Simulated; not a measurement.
**Calculated with an electronic-structure code: CaIn₂P₂, settings compared**

Input:

```yaml
crystal:
  lattice:
    - [2.042626, 3.537928, 0.0]
    - [-2.042626, 3.537928, 0.0]
    - [0.0, 0.0, 17.681767]
  atoms:
    - { symbol: Ca, position: [0.0, 0.0, 0.5] }
    - { symbol: Ca, position: [0.0, 0.0, 0.0] }
    - { symbol: In, position: [0.6667, 0.6666, 0.32934] }
    - { symbol: In, position: [0.3334, 0.3333, 0.82934] }
    - { symbol: In, position: [0.6667, 0.6666, 0.17066] }
    - { symbol: In, position: [0.3333, 0.3333, 0.67066] }
    - { symbol: P, position: [0.3333, 0.3334, 0.39679] }
    - { symbol: P, position: [0.6666, 0.6667, 0.89679] }
    - { symbol: P, position: [0.3333, 0.3334, 0.10321] }
    - { symbol: P, position: [0.6667, 0.6667, 0.60321] }
  symmetry: { tolerance: 0.0003 }
kpoints:
  mp_grid: { grid: [5, 5, 1], shift: [0, 0, 0] }
magnetization:
  spin_polarized: false
scf:
  occupations: { method: fermi_dirac }
hamiltonian:
  pseudopotentials: { kind: paw }
  xc: pbe
basis:
  ecutwfc: 420
output:
  forces: true
  stress: true
  eigenvalues: true
```

The command:

```bash
dft run input.yaml --threads 1 --pin off --max-ram 2560MiB --backend cpu --events-out ev --progress --plain --runs-dir out
```

Origin of the cell: a database entry, scaled a little.

The smearing width isn't typed, so it takes its default of 0.1 eV.

Output of this run (shortened):

```
Warning: the atoms were moved onto the symmetric positions of the space group found under crystal.symmetry.tolerance 3.0e-4 (fractional; no operation is sought that the atoms, as they stand i […]
Pseudopotentials: kind: paw
Pseudopotential: Ca, paw, valence charge 10, recommended cutoff 420 eV (normal), Ca.paw
Pseudopotential: In, paw, valence charge 13, recommended cutoff 420 eV (normal), In.paw
Pseudopotential: P, paw, valence charge 5, recommended cutoff 420 eV (normal), P.paw
Functional definition: PBE
  exchange = pbe_x(kappa = kappa, mu = beta*pi^2/3)
  correlation = pbe_c(beta = beta)
Crystal: 10 atoms, lattice volume = 255.560 Å³
Basis set: ecut = 420 eV, 4955 PW (Γ), exchange–correlation on 60×60×240 points (8 copies of the dense FFT grid, shifted against one another)
Bands: 56, of which v1, the nominal top of the filled ones, is band 46 counted from 1 (45 counted from 0)
Symmetry: 24 space group operations
[… 8 lines left out …]
Initial density: superposition of atomic densities (neutral atoms: chi_scale 0, normalization atom), corrected by the library's trained network
Functional: x = pbe(κ = 0.804, μ = 0.219515), c = pbe(β = 0.066725)
SCF iter   1: F=—  HF=-29053.879903 eV  Δρ=2.70e-3  dr2=4.60e-2
SCF iter   2: F=—  HF=-29053.957831 eV  Δρ=4.14e-3  dr2=4.76e-1
SCF iter   3: F=—  HF=-29053.878510 eV  Δρ=9.77e-4  dr2=5.06e-3
SCF iter   4: F=—  HF=-29053.879189 eV  Δρ=4.56e-4  dr2=5.48e-3
SCF iter   5: F=—  HF=-29053.878407 eV  Δρ=1.94e-4  dr2=1.05e-3
SCF iter   6: F=—  HF=-29053.878233 eV  Δρ=6.09e-5  dr2=9.55e-5
SCF iter   7: F=—  HF=-29053.878263 eV  Δρ=6.75e-6  dr2=6.19e-7
SCF iter   8: F=—  HF=-29053.878263 eV  Δρ=3.39e-6  dr2=2.93e-7
SCF iter   9: F=-29053.878263 eV  HF=-29053.878263 eV  Δρ=7.24e-7  dr2=3.86e-9
SCF 1 converged in 9 iterations: F = -29053.878263 eV  dr2 = 3.86e-9
SCF converged after 9 iterations
Free energy (F): -29053.878263 eV
Harris-Foulkes:  -29053.878263 eV  (|F-HF|=2.32e-9)
Internal energy: -29053.870158 eV  (E = F + TS)
E sigma→0 (E₀):  -29053.874210 eV
Entropy (-TS):   -0.008105 eV (-0.810 meV/atom)
Fermi energy:    8.146328 eV
--- Per-component energies (eV) ---
  E_band       = -469.397791
  E_kinetic    = 1805.408716
  E_local      = -6924.531463  (includes V_loc(G=0)·N_el)
  E_nonlocal   = 1730.580860
  E_hartree    = 2637.429946
  E_xc         = -1381.659870
  E_vxc        = -982.663158  (∫ρ·V_xc dr)
  E_paw        = -20613.945659  (= ΣΔE_a)
  E_vpaw       = -1373.051057  (= ΣTr[D̂ρ^β])
  E_aug_tail   = 0.000101  (compensation charges beyond the density's cutoff)
  E_ewald      = -6307.152789
  E_smearing   = -0.008105  (= −TS)
  Σ components = -29053.878263   (vs F -29053.878263, Δ=0.00e0)
--- Forces (eV/Å), atoms counted from 1 ---
  atom   1  Ca     0.000000    -0.000000     0.000000
  atom   2  Ca     0.000000    -0.000000     0.000000
  atom   3  In    -0.000000    -0.000000     0.119860
[… 2 lines left out …]
  atom   6  In     0.000000     0.000000    -0.119860
  atom   7  P     -0.000000     0.000000     0.084665
  atom   8  P     -0.000000    -0.000000     0.084665
  atom   9  P     -0.000000     0.000000    -0.084665
  atom  10  P     -0.000000    -0.000000    -0.084665
  max |Σ_I F_I| component: 1.02e-16 eV/Å
--- Stress (GPa, compression-positive) ---
       -0.436335       0.000000       0.000000
        0.000000      -0.436335       0.000000
        0.000000       0.000000      -0.593693
  P = ⅓ Tr σ = -0.4888 GPa (-4.888 kbar)
```

The same input was run again with these changes:

1. `basis.ecutrho_ratio` default → 4; `total_charge` default → 1
2. `kpoints.mp_grid.grid` [5, 5, 1] → [8, 8, 1]
3. `total_charge` default → 1; `basis.xc_grid` default → 4
4. `magnetization` { spin_polarized: false } → { spin_polarized: true, spin_orbit: true }; `hamiltonian.pseudopotentials` { kind: paw } → { kind: nc }; `scf.max_iter` default → 100; typed moments: none

```tsv
run	end	SCF iterations	P (GPa)	max force component (eV/Å)	moment (μB)	ΔE(σ→0) (meV/atom)
base	converged	9	-0.49	0.120	–	0
1	converged	8	–	0.347	–	–
2	converged	7	-0.51	0.119	–	-6.31
3	converged	8	–	0.347	–	–
4	input refused	0	–	–	–	–
```

Energies are compared only where functional, datasets, charge and starting cell are the same.

Caveats of the base run: the k mesh is coarse if the cell is a metal.

Run 1: charged cell with a uniform background, whose pressure depends on convention; no moments, though an odd count or open d shells may carry them.
Run 3: charged cell with a uniform background, whose pressure depends on convention; no moments, though an odd count or open d shells may carry them.

The base run ran for 7.5 s on 1 thread of Intel(R) Xeon(R) Platinum 8259CL CPU @ 2.50GHz (Skylake/Cascade Lake) (shared host), peak memory 0.59 GiB, from the program's own first density.
